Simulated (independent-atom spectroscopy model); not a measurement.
Calculated thin-foil intensities (RBEB ionisation, xraylib yields and rates) for an ideal detector. Only a fixed set of main lines is modelled (Kα, Kβ; from Sc Lℓ, Lη, Lα, Lβ1-4,6,15, Lγ1-3; from Gd Mα and Mβ, which are rough), and Siegbahn partners within 80 eV are merged at their weighted mean. Lines under 0.5 % are left out. Conditions: 200 keV beam, spectrum up to 40 keV.

Problem. Every element of the compound shows at least one peak. Which elements are present, and in what ratio?

| energy (keV) | relative intensity |
| --- | --- |
| 2.503 | 3.7 |
| 2.660 | 1.1 |
| 2.838 | 100.0 |
| 2.905 | 1.8 |
| 2.990 | 37.1 |
| 3.062 | 8.6 |
| 3.087 | 0.69 |
| 3.112 | 0.55 |
| 3.172 | 8.1 |
| 3.286 | 48.7 |
| 3.329 | 3.1 |
| 3.487 | 19.1 |
| 3.553 | 1.5 |
| 3.559 | 4.9 |
| 3.714 | 5.4 |
| 3.922 | 2.1 |
| 4.160 | 0.95 |
| 4.289 | 1.8 |
| 4.730 | 0.55 |
| 4.838 | 45.1 |
| 5.263 | 19.9 |
| 5.276 | 3.0 |
| 5.363 | 4.6 |
| 5.613 | 7.3 |
| 6.054 | 3.3 |
| 6.335 | 1.8 |
| 21.020 | 12.3 |
| 21.177 | 23.2 |
| 23.809 | 6.3 |
| 24.002 | 5.1 |
| 24.210 | 9.5 |
| 24.299 | 1.1 |
| 27.263 | 2.7 |
| 34.279 | 2.8 |
| 34.720 | 5.1 |
| 39.170 | 0.52 |
| 39.258 | 1.0 |

In this model the signal per atom, relative to the largest, is 1.00 for the peak at 2.838, 0.974 for the peak at 3.286, 0.902 for the peak at 4.838.

Solution. CeInPd₂. Assignments: 2.503 Pd Lℓ, 2.660 Pd Lη, 2.838 Pd Lα1,2, 2.905 In Lℓ, 2.990 Pd Lβ1, 3.062 Pd Lβ3,4, 3.087 Pd Lβ6, 3.112 In Lη, 3.172 Pd Lβ2,15, 3.286 In Lα1,2, 3.329 Pd Lγ1, 3.487 In Lβ1, 3.553 Pd Lγ2,3, 3.559 In Lβ3,4, 3.714 In Lβ2,15, 3.922 In Lγ1, 4.160 In Lγ2,3, 4.289 Ce Lℓ, 4.730 Ce Lη, 4.838 Ce Lα1,2, 5.263 Ce Lβ1, 5.276 Ce Lβ4, 5.363 Ce Lβ3, 5.613 Ce Lβ2,15, 6.054 Ce Lγ1, 6.335 Ce Lγ2,3, 21.020 Pd Kα2, 21.177 Pd Kα1, 23.809 Pd Kβ1,3, 24.002 In Kα2, 24.210 In Kα1, 24.299 Pd Kβ2, 27.263 In Kβ1,3, 34.279 Ce Kα2, 34.720 Ce Kα1, 39.170 Ce Kβ3, 39.258 Ce Kβ1. Intensity over signal per atom gives Pd 100.0/1.00 ≈ 100, In 48.7/0.974 ≈ 50, Ce 45.1/0.902 ≈ 50, in the ratio 2 : 1 : 1.
